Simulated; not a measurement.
## How much do the gradients of CsPH4N2O2 depend on the method?

Cell: a Materials Project structure (computed, not necessarily an observed phase), taken as it stands.

Space group P4_32_12 (No. 96); a = 5.6563, c = 15.7218 Å.

| site | Wyckoff | site symmetry | x | y | z |
| --- | --- | --- | --- | --- | --- |
| Cs | 4a | ..2 | 0.1503 | 0.8497 | 0.2500 |
| H5 | 8b | 1 | 0.9909 | 0.3671 | 0.3109 |
| H7 | 8b | 1 | 0.2126 | 0.7913 | 0.8641 |
| P | 4a | ..2 | 0.1107 | 0.1107 | 0.0000 |
| N | 8b | 1 | 0.1420 | 0.3164 | 0.0780 |
| O | 8b | 1 | 0.1251 | 0.8451 | 0.4566 |

One atom of each set is listed.

First run. Method: Kohn–Sham DFT, PBE, plane waves and PAW, scalar-relativistic, 420 eV cutoff, Γ-centred 4×4×2 k-points, Fermi–Dirac smearing 0.02 eV.

| site | V_zz (10²¹ V/m²) | η |
| --- | --- | --- |
| Cs | -1.76 | 0.35 |
| H5 | 3.35 | 0.13 |
| H7 | 3.17 | 0.14 |
| P | -3.58 | 0.80 |
| N | -7.55 | 0.10 |
| O | 7.94 | 0.21 |

Second run. The same atoms and settings, except that the functional is r2SCAN and the cutoff is 500 eV.

(1) Given the first result, estimate the second.

Answers

(1) 

```csv
site,V_zz,η,change of V_zz
Cs,-1.82,0.39,-0.06
H5,3.30,0.14,-0.05
H7,3.12,0.15,-0.05
P,-3.83,0.77,-0.25
N,-7.77,0.10,-0.22
O,8.09,0.20,+0.15
```

The largest change of V_zz is on P, from -3.58 to -3.83. In per cent, |V_zz| changes by +3 on Cs, -2 on H, +7 on P, +3 on N, +2 on O (all sites that start above 0.5).

Without spin–orbit coupling (the program notes it for Cs) the gradients can shift by some per cent, and by up to a factor of two, as the program warns.
For the second run: The largest force is 0.6 eV/Å, so the atoms aren't at the calculated equilibrium and relaxing them would move these values.

Time and hardware: of two timed runs behind this (inputs of 40 atoms), the shorter took 57 s of wall time and the longer 88 s, on one thread of Intel Xeon Platinum 8559C (Emerald Rapids). Launch command: `dft run input.yaml --threads 1 --pin off --max-ram 3072MiB --backend cpu --events-out ev --progress --plain --runs-dir out`. The hosts were shared, so the times are rough. The program was a development build.
